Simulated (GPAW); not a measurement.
AlP: band structure with r2SCAN

The system is AlP.

```
CELL_PARAMETERS angstrom
3.86348 0.00000 0.00000
-1.93174 3.34587 0.00000
0.00000 0.00000 6.34144
ATOMIC_POSITIONS crystal
P 0.66667 0.33333 0.87493
P 0.33333 0.66667 0.37493
Al 0.66667 0.33333 0.50007
Al 0.33333 0.66667 0.00007
```

Measurements of this composition are mostly on another form, of space group No. 216.

```
Program             : GPAW 26.7.0
Task                : band structure
Functional          : r2SCAN
Potentials or basis : GPAW PAW data sets (gpaw-data 1.2.1)
Cutoff              : 600 eV
Basis               : pw
k mesh              : 7 × 7 × 4
Occupations         : fermi-dirac, width 0.05 eV
Spin                : no spin polarisation
Maxiter             : 150
Band path           : GMKGALHA,LM,KH
Band points         : 80
```

```yaml
Pressure: 0.5 GPa
Largest_force: 0.004 eV/Å
Band_gap_on_the_k_mesh: 2.37 eV, indirect (least direct gap 2.92 eV)
Band_gap_along_the_path: 2.30 eV, indirect (least direct gap 2.92 eV)
```

Forces on the atoms (eV/Å):
```
P    0.000  0.000 -0.004
P    0.000  0.000 -0.004
Al   0.000  0.000  0.004
Al   0.000  0.000  0.004
```

Stress tensor (GPa, compression positive):
```
0.44 0.00 0.00
0.00 0.44 0.00
0.00 0.00 0.53
```

Levels at the corners of the path, in eV from the valence-band top:
```tsv
point	band 5	band 6	band 7	band 8	band 9	band 10	band 11	band 12
Γ	-0.97	-0.12	0.00	0.00	2.92	3.94	4.64	4.64
M	-3.61	-2.27	-2.07	-0.89	2.30	3.78	4.44	5.13
K	-4.23	-2.67	-2.67	-2.52	2.54	6.63	6.66	6.66
Γ	-0.97	-0.12	0.00	0.00	2.92	3.94	4.64	4.64
A	-0.53	-0.53	-0.53	-0.53	3.75	3.75	5.17	5.17
L	-1.71	-1.71	-1.69	-1.69	2.71	2.71	3.68	3.68
H	-3.55	-3.55	-1.28	-1.28	3.55	3.55	5.13	5.13
A	-0.53	-0.53	-0.53	-0.53	3.75	3.75	5.17	5.17
L	-1.71	-1.71	-1.69	-1.69	2.71	2.71	3.68	3.68
M	-3.61	-2.27	-2.07	-0.89	2.30	3.78	4.44	5.13
K	-4.23	-2.67	-2.67	-2.52	2.54	6.63	6.66	6.66
H	-3.55	-3.55	-1.28	-1.28	3.55	3.55	5.13	5.13
```

It took 3 min on 1 thread of Intel(R) Xeon(R) Platinum 8488C (Sapphire Rapids), with other jobs on the host, peak memory 0.44 GiB.

Caveat: the PAW data sets were made with another functional, which shifts forces and pressure a little. r2SCAN opens gaps a little over a GGA but as a rule still falls short of measured ones.
